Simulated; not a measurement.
Crystal: Cu2O (Cuprite).

```
Cu O
1.0
     4.26000    0.00000    0.00000
     0.00000    4.26000    0.00000
     0.00000    0.00000    4.26000
Cu O
4 2
Direct
  0.75000 0.25000 0.75000
  0.75000 0.75000 0.25000
  0.25000 0.75000 0.75000
  0.25000 0.25000 0.25000
  0.50000 0.50000 0.50000
  0.00000 0.00000 0.00000
```

- Program: an electronic-structure code
- Task: relaxation of cell and atoms
- Functional: PBEsol
- Dispersion: D4
- Potentials or basis: built-in PAW
- Cutoff: 420 eV (not typed: the program's choice for these potentials)
- k mesh: 6 × 6 × 6
- Occupations: fermi-dirac, width 0.05 eV
- Spin: no spin polarisation

At the start: volume 12.88 Å³/atom.

Problem. Where does the relaxation end?

Solution. It ends after 7 steps and the volume is 12.33 Å³/atom (-4.3 %); space group Pn-3m (No. 224, to 0.05 Å).

The path:
```tsv
step	energy change (eV)	largest force (eV/Å)	volume (Å³)
1	0.0000	0.0000	77.31
2	-0.0459	0.0000	75.72
3	-0.0657	0.0000	73.95
4	-0.0655	0.0000	74.08
5	-0.0589	0.0000	74.08
6	-0.0591	0.0000	74.00
7	-0.0588	0.0000	74.00
```

Final structure:
```
Cu O
1.0
     4.19839    0.00000    0.00000
     0.00000    4.19839    0.00000
     0.00000    0.00000    4.19839
Cu O
4 2
Direct
  0.75000 0.25000 0.75000
  0.75000 0.75000 0.25000
  0.25000 0.75000 0.75000
  0.25000 0.25000 0.25000
  0.50000 0.50000 0.50000
  0.00000 0.00000 0.00000
```

Caveat: the plane-wave basis is chosen anew once the cell has moved, so the energies of steps on either side of that aren't comparable; the pressure holds a Pulay correction of +0.4 GPa for the finite cutoff; the PAW data sets come from PBE, with cores solved anew for the run's functional, which leaves a small shift of forces and pressure.

The PBEsol+D4 cell relaxation behind this (6 atoms in its input) took 33 s (wall time) on 2 threads of Intel Xeon at 2.5 GHz (Skylake/Cascade Lake), with a peak memory of 0.42 GiB. The command was `dft run input.yaml --threads 2 --pin off --max-ram 5632MiB --backend cpu --events-out ev --progress --plain --runs-dir out`. The host was shared with other jobs. The program was a development build.
